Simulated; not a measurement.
# K2PtBr6: a trial structure relaxed, part 3 of 3

Where does K2PtBr6 go from the start given, structure reported for this formula (Fm-3m, No. 225)?

DFT PBE, scalar-relativistic, plane waves, PAW. Earlier steps stand in the parts before.

### 4 Changing settings: mp_grid.grid [9, 9, 9], occupations.method tetrahedron_uncorrected, width left out

Contents of input.yaml:

```yaml
crystal:
  lattice:
    - [0.0, 5.2874563045, 5.2874563045]
    - [5.2874563045, 0.0, 5.2874563045]
    - [5.2874563045, 5.2874563045, 0.0]
  atoms:
    - { symbol: K, position: [0.25, 0.25, 0.25] }
    - { symbol: K, position: [0.75, 0.75, 0.75] }
    - { symbol: Pt, position: [0.0, 0.0, 0.0] }
    - { symbol: Br, position: [0.7634718838, 0.2365281162, 0.2365281162] }
    - { symbol: Br, position: [0.2365281162, 0.7634718838, 0.2365281162] }
    - { symbol: Br, position: [0.2365281162, 0.7634718838, 0.7634718838] }
    - { symbol: Br, position: [0.7634718838, 0.2365281162, 0.7634718838] }
    - { symbol: Br, position: [0.2365281162, 0.2365281162, 0.7634718838] }
    - { symbol: Br, position: [0.7634718838, 0.7634718838, 0.2365281162] }
basis:
  ecutwfc: 420
kpoints:
  mp_grid: { grid: [9, 9, 9] }
hamiltonian:
  xc: pbe
scf:
  occupations: { method: tetrahedron_uncorrected }
output:
  forces: true
  eigenvalues: true
  stress: true
```

On the command line:

```
dft run input.yaml --threads 1 --pin off --max-ram 2560MiB --backend cpu --events-out ev --progress --plain --runs-dir out
```

What it wrote (excerpt; [...] marks lines left out):

```text
Warning: RAYON_NUM_THREADS=1 ignored (pool sized by the plan → 1); use --threads N
[...]
Pseudopotentials: kind: paw
Pseudopotential: K, paw, valence charge 9, recommended cutoff 420 eV (normal), K.paw
Pseudopotential: Pt, paw, valence charge 18, recommended cutoff 420 eV (normal), Pt.paw
Pseudopotential: Br, paw, valence charge 7, recommended cutoff 420 eV (normal), Br.paw
Functional definition: PBE
[...]
Crystal: 9 atoms, lattice volume = 295.645 Å³
[...]
  atom   5  Br     0.00000000    -0.00139798    -0.00000000
  atom   6  Br     0.00139798     0.00000000     0.00000000
  atom   7  Br    -0.00000000     0.00139798    -0.00000000
  atom   8  Br     0.00000000    -0.00000000    -0.00139798
[...]
--- Stress (GPa, compression-positive) ---
       -0.007513       0.000000       0.000000
        0.000000      -0.007513       0.000000
       -0.000000      -0.000000      -0.007513
  P = ⅓ Tr σ = -0.0075 GPa (-0.075 kbar)
--- Band table (eV; the first three rows and the last of 35) ---
[...]
```

Run time: 60 s. Hardware: 1 thread of Arm Neoverse V1, shared host; peak memory 0.67 GiB.

| run | ending | energy change | pressure (GPa) | gap (eV) | force (eV/Å) | cycles | time |
| --- | --- | --- | --- | --- | --- | --- | --- |
| step 3 | converged | 0 | 0.0 | 1.16 | 0.00 | - | 2.3 min |
| variant | converged | 0.0 meV/atom (σ→0) | 0.0 | 1.20 | 0.00 | 7 | 60 s |

Changing the k-point mesh and smearing moves the energy by 0.0 meV/atom (σ→0 values), and the gap on the mesh goes from 1.16 to 1.20 eV. More than one kind of setting changed, and this run alone doesn't tell their shares apart. A gap read on a mesh depends on which points the mesh holds, and a coarse mesh shifts the density too.

### 5 Relaxation repeated from the new cell

Contents of input.yaml:

```yaml
crystal:
  lattice:
    - [0.0, 5.2874563045, 5.2874563045]
    - [5.2874563045, 0.0, 5.2874563045]
    - [5.2874563045, 5.2874563045, 0.0]
  atoms:
    - { symbol: K, position: [0.25, 0.25, 0.25] }
    - { symbol: K, position: [0.75, 0.75, 0.75] }
    - { symbol: Pt, position: [0.0, 0.0, 0.0] }
    - { symbol: Br, position: [0.7634718838, 0.2365281162, 0.2365281162] }
    - { symbol: Br, position: [0.2365281162, 0.7634718838, 0.2365281162] }
    - { symbol: Br, position: [0.2365281162, 0.7634718838, 0.7634718838] }
    - { symbol: Br, position: [0.7634718838, 0.2365281162, 0.7634718838] }
    - { symbol: Br, position: [0.2365281162, 0.2365281162, 0.7634718838] }
    - { symbol: Br, position: [0.7634718838, 0.7634718838, 0.2365281162] }
basis:
  ecutwfc: 420
kpoints:
  mp_grid: { grid: [6, 6, 6] }
hamiltonian:
  xc: pbe
scf:
  occupations: { method: gaussian, width: 0.02 }
output:
  forces: true
  stress: true
  eigenvalues: true
relax:
  adjacent_minimum: "off"
  f_tol: 0.01
  max_steps: 80
  cell: { stress_tol: 0.05 }
```

On the command line:

```
dft run input.yaml --threads 1 --pin off --max-ram 2560MiB --backend cpu --events-out ev --progress --plain --runs-dir out
```

What it wrote (excerpt; [...] marks lines left out):

```text
Warning: RAYON_NUM_THREADS=1 ignored (pool sized by the plan → 1); use --threads N
[...]
[... 5 set-up lines as earlier in the session ...]
[...]
Crystal: 9 atoms, lattice volume = 295.645 Å³
[...]
    - { symbol: Pt, position: [0.0, 0.0, 0.0] }
    - { symbol: Br, position: [0.7634718837999998, 0.23652811620000003, 0.23652811620000003] }
    - { symbol: Br, position: [0.23652811620000003, 0.7634718837999998, 0.23652811620000003] }
    - { symbol: Br, position: [0.23652811619999992, 0.7634718837999999, 0.7634718838] }
    - { symbol: Br, position: [0.7634718837999999, 0.23652811619999992, 0.7634718838] }
    - { symbol: Br, position: [0.2365281162, 0.2365281162, 0.7634718837999998] }
    - { symbol: Br, position: [0.7634718837999999, 0.7634718837999999, 0.23652811619999992] }
```

It took 67 s on 1 thread of Arm Neoverse V1, shared host; peak memory 0.57 GiB.

Step by step:

| step | energy from step 1 (eV/cell) | largest force component (eV/Å) | pressure (GPa) | volume (Å³) |
| --- | --- | --- | --- | --- |
| 1 | 0.0000 | 0.0014 | -0.01 | 295.64 |
| 2 | 0.0000 | 0.0014 | -0.01 | 295.64 |

Step 1 is the start. Step 2 repeats the geometry before it on a plane-wave basis chosen anew for that cell, so its energy need not be comparable with the rows above.

Lengths and angles in the start's conventional setting:

|  | before | after | change |
| --- | --- | --- | --- |
| a (Å) | 10.575 | 10.575 | 0.0 % |
| b (Å) | 10.575 | 10.575 | 0.0 % |
| c (Å) | 10.575 | 10.575 | 0.0 % |
| volume (Å³/atom) | 32.85 | 32.85 | 0.0 % |
| shortest distance (Å) | 2.501 | 2.501 | 0.0 % |
| space group (0.01 Å) | Fm-3m | Fm-3m | same |

The run keeps the 48 symmetry operations of the start, so it could not have lowered the symmetry.

### 6 A run with other settings

Changes to input.yaml since step 5:

```diff
@@ -23,10 +23,7 @@
   occupations: { method: gaussian, width: 0.02 }
+  max_iter: 75
 output:
   forces: true
+  eigenvalues: true
   stress: true
-  eigenvalues: true
-relax:
-  adjacent_minimum: "off"
-  f_tol: 0.01
-  max_steps: 80
-  cell: { stress_tol: 0.05 }
+total_charge: 0.5
```

On the command line:

```
dft run input.yaml --threads 1 --pin off --max-ram 2560MiB --backend cpu --events-out ev --progress --plain --runs-dir out
```

What it wrote (excerpt; [...] marks lines left out):

```text
Warning: RAYON_NUM_THREADS=1 ignored (pool sized by the plan → 1); use --threads N
[...]
[... 5 set-up lines as earlier in the session ...]
[...]
Crystal: 9 atoms, lattice volume = 295.645 Å³
[...]
  atom   5  Br     0.00000000    -0.05320721    -0.00000000
  atom   6  Br     0.05320721     0.00000000     0.00000000
  atom   7  Br    -0.00000000     0.05320721    -0.00000000
  atom   8  Br     0.00000000     0.00000000    -0.05320721
[...]
--- Stress (GPa, compression-positive) ---
        0.009484       0.000000      -0.000000
       -0.000000       0.009484      -0.000000
        0.000000      -0.000000       0.009484
  P = ⅓ Tr σ = 0.0095 GPa (0.095 kbar)
--- Band table (eV; the first three rows and the last of 16) ---
[...]
```

It took 34 s on 1 thread of Arm Neoverse V1, shared host; peak memory 0.54 GiB.

### 7 A look at that input

The run converged and reported no error. That alone doesn't make the input a sound one.

Look at the input: total_charge is 0.5. With this charge the calculation describes a differently charged system.

To undo it: delete total_charge (the default then holds).

| run | ending | energy change | pressure (GPa) | gap (eV) | force (eV/Å) | cycles | time |
| --- | --- | --- | --- | --- | --- | --- | --- |
| step 5 | converged | - | 0.0 | 1.16 | 0.00 | - | 67 s |
| altered | converged | not comparable | 0.0 | 0.00 | 0.05 | 8 | 34 s |

Total energies don't compare across a change of charge; the Fermi level moves into a band, so no gap parts filled from empty levels (it was 1.16 eV) and the largest force goes from 0.00 to 0.05 eV/Å. A charged periodic cell is neutralised by a uniform background, so its energy and pressure also depend on the cell's size.

### 8 Results

The summary covers parts 1 to 3. Changes of volume or cell count from the first structure of part 1.

Formation energies count from the elements, computed with the same settings in runs not shown here.

| quantity | value |
| --- | --- |
| cell (conventional) | a = 10.575 Å, b = 10.575 Å, c = 10.575 Å, α = 90.00°, β = 90.00°, γ = 90.00° |
| space group | Fm-3m (No. 225) |
| volume | 32.85 Å³/atom |
| gap on the mesh | 1.16 eV |
| formation energy from the elements | -1.002 eV/atom |

What this shows: The space group stayed Fm-3m, and from the first guess the volume went from 30.80 to 32.85 Å³/atom. With -1.00 eV/atom it lies under the elements, which doesn't yet make it stable against other compounds of them. Spin-orbit coupling is left out, which matters for the bands of Pt.

The gaps are Kohn-Sham values of a semilocal functional, not quasiparticle or optical gaps. Such gaps usually fall short of the measured ones.
